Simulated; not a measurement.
**KZnP: relaxation**

The input file (plane waves):

```yaml
crystal:
  lattice:
    - [2.05197, 3.554112, 0.0]
    - [-2.05197, 3.554112, 0.0]
    - [0.0, 0.0, 10.174559]
  atoms:
    - { symbol: P, position: [0.3333, 0.3334, 0.25] }
    - { symbol: P, position: [0.6666, 0.6667, 0.75] }
    - { symbol: Zn, position: [0.3333, 0.3334, 0.75] }
    - { symbol: Zn, position: [0.6666, 0.6667, 0.25] }
    - { symbol: K, position: [0.0, 0.0, 0.0] }
    - { symbol: K, position: [0.0, 0.0, 0.5] }
  symmetry: { tolerance: 0.0003 }
kpoints:
  mp_grid: { grid: [5, 5, 2], shift: [0, 0, 0] }
magnetization:
  spin_polarized: false
scf:
  occupations: { method: fermi_dirac }
  max_iter: 80
hamiltonian:
  pseudopotentials: { kind: paw }
  xc: pbe
basis:
  ecutwfc: 420
output:
  forces: true
  stress: true
  eigenvalues: true
relax:
  max_steps: 40
  cell: {}
total_charge: -4
```

Launch command:

```bash
dft run input.yaml --threads 1 --pin off --max-ram 2560MiB --backend cpu --events-out ev --progress --plain --runs-dir out
```

Origin of the cell: a database entry, scaled a little.

The smearing width isn't typed, so it takes its default of 0.1 eV.

Output (shortened):

```
SCF iter   1: F=—  HF=-11273.211371 eV  Δρ=1.09e0  dr2=1.39e3
SCF iter   2: F=—  HF=-11253.821319 eV  Δρ=3.55e-1  dr2=1.05e2
SCF iter   3: F=—  HF=-11222.783865 eV  Δρ=2.57e-1  dr2=6.06e1  defer=6
SCF iter   4: F=—  HF=-11208.049309 eV  Δρ=1.72e-1  dr2=3.31e1  defer=16
[… 5 lines left out …]
SCF iter  10: F=—  HF=-11198.372098 eV  Δρ=3.37e-4  dr2=1.37e-4  defer=18
SCF iter  11: F=—  HF=-11198.372065 eV  Δρ=5.51e-5  dr2=3.77e-6  defer=16
SCF iter  12: F=—  HF=-11198.372067 eV  Δρ=1.07e-5  dr2=1.27e-7  defer=16
SCF iter  13: F=-11198.372067 eV  HF=-11198.372067 eV  Δρ=6.60e-7  dr2=4.33e-10
relax step   1: F+E_penalty+E_count = -11198.372067 eV  Δ(F+E_penalty+E_count) = +0.000e0 eV  max|allowed force component| = 1.542e-16 eV/Å  Δτ_max = 0.0000 Å  P = -7.872 GPa  Ω = 148.405 Å³ […]
relax step   2: F+E_penalty+E_count = -11195.462890 eV  Δ(F+E_penalty+E_count) = +2.909e0 eV  max|allowed force component| = 5.243e-17 eV/Å  Δτ_max = 0.0000 Å  P = -7.310 GPa  Ω = 137.975 Å³ […]
relax step   3: F+E_penalty+E_count = -11191.920260 eV  Δ(F+E_penalty+E_count) = +3.543e0 eV  max|allowed force component| = 8.018e-17 eV/Å  Δτ_max = 0.0000 Å  P = -6.136 GPa  Ω = 127.562 Å³ […]
[… 5 lines left out …]
relax step   9: F+E_penalty+E_count = -11177.463749 eV  Δ(F+E_penalty+E_count) = +7.537e-3 eV  max|allowed force component| = 4.318e-17 eV/Å  Δτ_max = 0.0000 Å  P = -0.060 GPa  Ω = 99.564 Å³  stress off target by 6.96e-2 GPa […]
relax step  10: F+E_penalty+E_count = -11177.361718 eV  Δ(F+E_penalty+E_count) = +1.020e-1 eV  max|allowed force component| = 1.542e-16 eV/Å  Δτ_max = 0.0000 Å  P = -0.003 GPa  Ω = 99.420 Å³ […]
relax step  11: F+E_penalty+E_count = -11177.361563 eV  Δ(F+E_penalty+E_count) = +1.549e-4 eV  max|allowed force component| = 1.234e-16 eV/Å  Δτ_max = 0.0000 Å  P = -0.002 GPa  Ω = 99.420 Å³  stress off target by 5.20e-3 GPa […]
SCF 11 converged in 5 iterations: F = -11177.361563 eV  dr2 = 3.80e-11
basis re-selected at this cell: Δ(F+E_penalty+E_count) = +1.549e-4 eV, ΔP = +0.001 GPa vs the last step (what re-selecting the basis moved, of the pressure what is left beyond the Pulay corre […]
SCF converged after 5 iterations
Free energy (F): -11177.361563 eV
Harris-Foulkes:  -11177.361563 eV  (|F-HF|=3.64e-12)
Internal energy: -11177.277808 eV  (E = F + TS)
E sigma→0 (E₀):  -11177.319685 eV
Entropy (-TS):   -0.083755 eV (-13.959 meV/atom)
[… 21 lines left out …]
  atom   4  Zn     0.000000     0.000000     0.000000
  atom   5  K      0.000000    -0.000000     0.000000
  atom   6  K      0.000000    -0.000000    -0.000000
  max |Σ_I F_I| component: 5.55e-17 eV/Å
--- Stress (GPa, compression-positive) ---
       -0.005197       0.000000       0.000000
       -0.000000      -0.005197       0.000000
        0.000000       0.000000       0.003908
  P = ⅓ Tr σ = -0.0022 GPa (-0.022 kbar)
--- Relaxed structure (9 steps of the walk, 9 accepted, 2 SCFs on fresh bases) ---
  F+E_penalty+E_count = -11177.361563 eV   max|allowed force component| = 1.234e-16 eV/Å   (the final SCF, on the basis selected at the relaxed cell)
```

Q: Why shouldn't this run be trusted?

A: It holds a charge that the system can't hold: `total_charge` typed as -4. Self-consistency was reached. Its numbers aren't properties of the system.

Time: 52 s on 1 thread of Arm Neoverse V2, with other jobs on the host, peak memory 0.41 GiB, from the program's own first density.
